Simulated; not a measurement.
**In on a Ga site in Ga2O3, calculated**

Computed with a plane-wave PAW code (scalar-relativistic, PAW set soft_2): PBEsol, no spin polarisation, 420 eV cutoff, k-mesh 2×2×2 shifted by half a step.

The relaxed host crystal (Kohn–Sham gap 2.22 eV):

```
Ga O
1.0
     6.13871   -1.52366    0.00364
     6.13871    1.52366    0.00364
    -1.38044    0.00000    5.64415
Ga O
4 6
Direct
  0.34127 0.34127 0.68542
  0.65873 0.65873 0.31458
  0.90948 0.90948 0.20461
  0.09052 0.09052 0.79539
  0.50377 0.50377 0.74407
  0.49623 0.49623 0.25593
  0.82678 0.82678 0.43723
  0.17322 0.17322 0.56277
  0.16527 0.16527 0.10959
  0.83473 0.83473 0.89041
```

Supercell of 40 atoms, rows of the matrix [[1,0,1],[-1,2,0],[-2,2,1]] times the cell vectors; In on a Ga site at (0.341, 0.341, 0.685) in fractions of the cell above. Atoms are relaxed at the host's cell.

Q: How does the lattice relax around the defect, and where do the electrons go?

A: Distances from the In atom (Å), by shell of the perfect crystal:

```
shell      perfect crystal    relaxed, charge 0
  3 O                 1.95  2.09 (2.08 to 2.10)
  3 O  2.06 (2.02 to 2.08)  2.18 (2.16 to 2.20)
 2 Ga                 3.05                 3.09
 2 Ga                 3.11                 3.17
```

| charge | gap of the cell on the mesh (eV) | carriers |
| --- | --- | --- |
| 0 | 3.19 | none in the bands |

On this mesh the host's own supercell has a gap of 3.17 eV.

Formation energy of the neutral defect: 1.05 eV, taking atoms from and to the elements' standard states (no corrections for gases), so it belongs to those chemical potentials alone.

Relaxed cell at charge 0:

```
Ga2O3 In_Ga charge 0
1.0
     4.7583   -1.5237    5.6478
     6.1387    4.5710    0.0036
    -1.3804    6.0946    5.6442
In Ga O
1 15 24
Direct
  0.8533 0.8328 0.8389
  0.1023 0.5824 0.5821
  0.5942 0.0861 0.0901
  0.3473 0.3354 0.3360
  0.9001 0.4155 0.4132
  0.1506 0.1683 0.1631
  0.6516 0.6650 0.6609
  0.3969 0.9163 0.9136
  0.0349 0.7859 0.1748
  0.2907 0.5308 0.9196
  0.7835 0.0354 0.4182
  0.5320 0.2856 0.6692
  0.7123 0.4614 0.0822
  0.9684 0.2244 0.8288
  0.4657 0.7164 0.3287
  0.2246 0.9698 0.5740
  0.0134 0.0197 0.7379
  0.2520 0.7585 0.4953
  0.7519 0.2544 0.9945
  0.4965 0.5088 0.2445
  0.7506 0.2393 0.5080
  0.0019 0.9945 0.2574
  0.5032 0.4915 0.7538
  0.2412 0.7455 0.0018
  0.0904 0.5638 0.3482
  0.3397 0.3158 0.1000
  0.8425 0.8095 0.5880
  0.5761 0.0736 0.8537
  0.6482 0.6785 0.9042
  0.9105 0.4378 0.6489
  0.4083 0.9353 0.1521
  0.1610 0.1879 0.3978
  0.4349 0.9040 0.6784
  0.6776 0.6483 0.4308
  0.1788 0.1522 0.9336
  0.9263 0.4037 0.1803
  0.3212 0.3451 0.5678
  0.5680 0.0997 0.3214
  0.0856 0.5739 0.8171
  0.8117 0.8473 0.0911
```

Caveats: semilocal functionals make gaps too small, which shifts levels too; small supercell, so energies and levels can be off by tenths of an eV; only one start was made, so other minima are possible.

Indium pushes all six neighbouring oxygens outward, while the listed gallium shells move much less, so the misfit is taken up mainly in the first shell. This is the size effect expected when In³⁺ replaces the smaller Ga³⁺. Because the two ions are isovalent, the neutral substitution leaves no carriers in the bands and indium doesn't act as a dopant here.

The gap barely changes, from 3.17 to 3.19 eV, whereas alloying with indium is known to narrow it. The shifted mesh probably hides this effect: it misses Γ, where the dispersive, cation-s-derived conduction band has its minimum, which would also explain why the host supercell's gap exceeds 2.22 eV. Holding the cell at the host's volume may also offset the narrowing.

The formation energy of 1.05 eV describes an exchange of metals, and probably reflects the weaker binding of indium to oxygen as well as strain. It is therefore no direct measure of solubility, for which equilibrium with In2O3 would be the relevant limit.

Time and hardware: 4 of the runs behind this (inputs of 10 to 40 atoms) took 12 s to 1.8 min of wall time each, on 8 threads of Arm Neoverse N1. Of these: PBEsol single point (40 atoms), 12 s; PBEsol cell relaxation (10 atoms), 31 s; PBEsol relaxation (40 atoms), 1.8 min. Launch command: `dft run input.yaml --threads 8 --pin off --max-ram 16384MiB --backend cpu --events-out ev --progress --plain --runs-dir out`. The times give a sense of scale, and aren't a controlled comparison. The machines were shared with other jobs. The program was a development build.
